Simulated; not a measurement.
## ZrS: pressure against volume per atom

Results calculated with an electronic-structure code, not measured. Periodic Kohn-Sham DFT of a crystal at fixed atoms; pressure and stress are positive in compression; the energy is the free energy less that of spherical unpolarised free atoms; site moments are those in the method's own spheres, positive along +z.

Cell of the first row (space group Fm-3m, No. 225):
```
ZrS
1.0
      0.0000     2.5881     2.5881
      2.5881     0.0000     2.5881
      2.5881     2.5881     0.0000
Zr S
1 1
Direct
  0.00000 0.00000 0.00000
  0.50000 0.50000 0.50000
```

Settings of every row: method frozen-core PAW; functional PBE; relativity scalar; k mesh 11x11x11; filling fermi-dirac; smearing width 0.05 eV; wave cutoff 420 eV; paw set soft_2.

Atom start moment: 0 on all atoms.

Limits: the cell comes from a prototype or a list of computed structures and needn't be the stable phase.

| row | volume per atom (Å³) | pressure (GPa) |
| --- | --- | --- |
| 1 | 17.335 | 4.379 |
| 2 | 17.696 | 1.369 |
| 3 | 18.057 | -1.325 |
| 4 | 18.418 | ? |
| 5 | 18.779 | -5.891 |

Question: what pressure should row 4 give?

Worked fit of pressure. Take u = (V_r/V)^(2/3) − 1 with V_r = 17.877 Å³ an atom, which is twice the finite (Eulerian) strain; such expansions in the strain, on which the Birch-Murnaghan equation of state is built, carry the rest volume and the bulk modulus. The shown rows have u = 0.02074, 0.00681, -0.00666, -0.03228. Least squares give pressure = −0.0185 + 200.224 × u + 567.22 × u² GPa; a straight line predicts inner rows, each left out in turn, worse (root mean square 0.25 against 0.0047 GPa). The rows lie off it by 0.001, -0.002, 0.002, 0.000. The pressure vanishes at u = 0.0001, or V = 17.87 Å³ an atom, and there the bulk modulus at fixed shape and fractions is B = −V dP/dV = (2/3)(1 + u) dP/du = 134 GPa. The withheld row has u = -0.01968, so the fit gives −0.0185 + 200.224 × (-0.01968) + 567.22 × (-0.01968)² = -3.739 GPa.

The calculation gave -3.736 GPa. The fit lies 0.003 GPa (0.029 % of the column's range) below it; its largest miss of a shown row is 0.002 GPa.

Time and hardware: 5 timed runs behind this (inputs of 2 atoms) took 3.4 to 14 s of wall time each (median 3.7 s), on one thread (processor not recorded). The program was a development build.
